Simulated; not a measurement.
**Substitutions in IrO2**

These are results of an electronic-structure code, DFT PBEsol, scalar-relativistic, plane waves, PAW, not measurements. Run with 420 eV cutoff, 8×8×12 k-mesh, Gaussian smearing of 0.10 eV, no spin polarisation.

Starting point, cell and atoms relaxed:

```cif
data_structure
_symmetry_space_group_name_H-M 'P4_2/mnm'
_symmetry_Int_Tables_number 136
_cell_length_a 4.4715
_cell_length_b 4.4715
_cell_length_c 3.1535
_cell_angle_alpha 90.000
_cell_angle_beta 90.000
_cell_angle_gamma 90.000
_cell_volume 63.05
loop_
_atom_site_label
_atom_site_type_symbol
_atom_site_symmetry_multiplicity
_atom_site_Wyckoff_symbol
_atom_site_fract_x
_atom_site_fract_y
_atom_site_fract_z
_atom_site_occupancy
Ir1 Ir 2 a 0.50000 0.50000 0.50000 1
O1 O 4 f 0.69122 0.69122 0.00000 1
```

Each substitution replaces an element on all its sites; cell and atoms are then relaxed within the symmetry of the start. The crystals needn't be the stable forms of their compositions. Mesh and smearing follow each crystal's size and gap, and collinear spin was kept, from parallel moments, in CoTe2 alone; the others ran without spin polarisation. Gaps are Kohn–Sham gaps over the whole zone.

Energies of formation count from the elements' standard states in the same functional (gases as molecules, bromine and mercury as crystals, carbon as graphite, phosphorus as black phosphorus), at zero temperature and without zero-point motion.

Spin-orbit coupling is left out, which matters for the bands and energies of heavy elements.

Rank these by volume per atom, smallest first.
A. IrO2 (the start)
B. CoTe2 (Ir→Co, O→Te)
C. ZrO2 (Ir→Zr)
D. PbO2 (Ir→Pb)
E. HfO2 (Ir→Hf)

A (10.51 Å³), E (12.48 Å³), C (12.71 Å³), D (14.20 Å³), B (22.10 Å³).

Rank them by formation energy in this structure, most negative first. Some lie within 10 meV/atom of each other, which is a tie at this accuracy.
A. CoTe2 (Ir→Co, O→Te)
B. HfO2 (Ir→Hf)
C. IrO2 (the start)
D. PbO2 (Ir→Pb)
E. ZrO2 (Ir→Zr)

B (-3.508 eV/atom), E (-3.448 eV/atom), C (-0.885 eV/atom), D (-0.876 eV/atom), A (-0.029 eV/atom).

Cost: 14 of the runs behind this took 1.2 s to 6.3 min of wall time each (median 18 s), on 1 to 4 threads of Arm Neoverse V2 (where recorded). Some hosts were shared, so the times are rough. The program was a development build.
